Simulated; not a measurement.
CsB3H3 — field gradients at the nuclei

The cell is a computed structure from the Materials Project (it need not be an observed phase) whose atoms were relaxed with PBE, the cell held.

Space group Fm-3m (No. 225); a = 9.7296 Å.

```csv
site,Wyckoff,site symmetry,x,y,z
Cs,8c,-43m,0.2500,0.2500,0.2500
B,24e,4m.m,0.5000,0.8743,0.5000
H,24e,4m.m,0.5000,0.5000,0.7499
```

One atom of each set is listed; the run and its k-mesh use a cell of 14 atoms with edges of 6.88, 6.88, 6.88 Å.

Level of theory: DFT, PBE, plane waves and PAW, scalar-relativistic, 420 eV cutoff, Γ-centred 6×6×6 k-points, Fermi–Dirac smearing 0.05 eV.

V_zz is the principal component of the electric field gradient with the largest magnitude, η = (V_xx − V_yy)/V_zz and C_Q = eQV_zz/h. ν_Q = 3|C_Q|/[2I(2I − 1)].

Cs-133: I = 7/2, Q = -3.430 mb; ¹⁰B: I = 3, Q = 84.59 mb; ²H: I = 1, Q = 2.858 mb. Quadrupole moments are those of Pyykkö's year-2017 table.

Q: Give the quadrupolar parameters of the distinct sites.

A: 

```json
{"site": "Cs", "atoms": "2", "first shell": "12 H at 3.44 Å", "C_Q (MHz)": "0", "η": "–", "ν_Q (MHz)": "0"}
{"site": "B", "atoms": "6", "first shell": "1 H at 1.21 Å, 4 B at 1.73 Å", "C_Q (MHz)": "-0.968", "η": "0.00", "ν_Q (MHz)": "0.097"}
{"site": "H", "atoms": "6", "first shell": "1 B at 1.21 Å", "C_Q (MHz)": "0.132", "η": "0.00", "ν_Q (MHz)": "0.197"}
```

An axis of threefold or higher order runs through B and H, so V_zz lies along it and η is zero. Cs sits on a cubic site, where every gradient vanishes.

The relaxation (2 steps) took 17 s of wall time (17 s of CPU time) and 0.52 GiB at its peak, on 1 thread of Arm Neoverse V1 (aarch64; 8 cores open to the job, memory cap 2.5 GiB, no GPU), a shared host with a load of 0.3 a core.
